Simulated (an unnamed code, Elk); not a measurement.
# AgCl: computed DOS

```cif
data_structure
_symmetry_space_group_name_H-M 'Fm-3m'
_symmetry_Int_Tables_number 225
_cell_length_a 5.5463
_cell_length_b 5.5463
_cell_length_c 5.5463
_cell_angle_alpha 90.000
_cell_angle_beta 90.000
_cell_angle_gamma 90.000
_cell_volume 170.61
loop_
_atom_site_label
_atom_site_type_symbol
_atom_site_symmetry_multiplicity
_atom_site_Wyckoff_symbol
_atom_site_fract_x
_atom_site_fract_y
_atom_site_fract_z
_atom_site_occupancy
Ag1 Ag 4 b 0.50000 0.00000 0.00000 1
Cl1 Cl 4 a 0.00000 0.00000 0.00000 1
```

The runs use the primitive cell with vectors (0.000, 2.773, 2.773), (2.773, 0.000, 2.773), (2.773, 2.773, 0.000) Å, to which the k mesh refers.

The structure is cubic, space group Fm-3m (No. 225). Conventional cell: a = 5.546 Å, b = 5.546 Å, c = 5.546 Å, α = 90.00°, β = 90.00°, γ = 90.00°. Around Ag (site symmetry m-3m) lie 6 Cl at 2.77 Å. Cl (site symmetry m-3m) is surrounded by 6 Ag at 2.77 Å.

The cell is COD entry 9011666, as deposited and not checked against the literature; nothing was relaxed.

The calculation used Elk 11.2.3 with local patches, DFT, TB-mBJ exchange potential with LDA correlation, all-electron APW+lo, Dirac cores, scalar-relativistic bands.

Settings: a Γ-centred 9×9×9 k mesh, Fermi–Dirac smearing of 0.0136 eV, R·Kmax = 8 on the mean sphere radius, lmax = 10, no spin polarisation; local orbitals for empty d or f shells were added to the species files; the unnamed code's LAPW agrees with Elk's plain run of this crystal within 0.15 eV in the gap (where the two part, Elk's levels and gaps are left out).

Question: Which of the resolved shells contributes most in the top eV of the valence band?

Answer: Ag d, with 69 % of all states there; Cl p follows with 23 %.

Question: Where is the centre of the filled Ag d states between -15 eV and the top of the filled states?

Answer: -1.60 eV from the valence-band top.

Question: Tabulate the density of states.

Answer: States per eV and cell, averaged over 0.4 eV, from -4.9 to 6.9 eV, with energies (bin centres) from the valence-band top; empty bins are left out. The partial columns, the largest 3 alone, are parts inside the muffin-tin spheres by angular momentum, or the part between the spheres (interstitial), summed over atoms of an element.
```csv
E (eV),total,Ag d,Cl p,interstitial
-4.8,0.47,0.04,0.24,0.15
-4.4,2.66,0.28,1.42,0.81
-4.0,4.68,0.91,2.44,1.18
-3.6,5.04,1.08,2.68,1.16
-3.3,2.25,0.39,1.29,0.51
-2.9,0.45,0.07,0.27,0.10
-2.5,0.02,0.00,0.01,0.00
-2.1,0.86,0.78,0.01,0.06
-1.7,8.30,7.62,0.20,0.43
-1.3,8.84,7.85,0.48,0.43
-0.9,3.30,2.51,0.51,0.21
-0.6,2.80,1.92,0.64,0.18
-0.2,1.67,1.10,0.46,0.10
0.2,0.17,0.11,0.05,0.01
3.3,0.02,0.00,0.00,0.01
3.7,0.06,0.00,0.00,0.03
4.1,0.10,0.00,0.01,0.05
4.4,0.20,0.00,0.02,0.09
4.8,0.48,0.00,0.04,0.19
5.2,0.82,0.01,0.08,0.32
5.6,1.05,0.01,0.11,0.41
6.0,1.27,0.01,0.14,0.52
6.4,0.97,0.01,0.11,0.41
6.8,0.20,0.00,0.03,0.08
```

Wall-clock with 2 atoms in the input: unnamed code, 11 s on one thread of Arm Neoverse V2 (time covers all that its run computed). The hosts were shared, and the unnamed code was a development build.
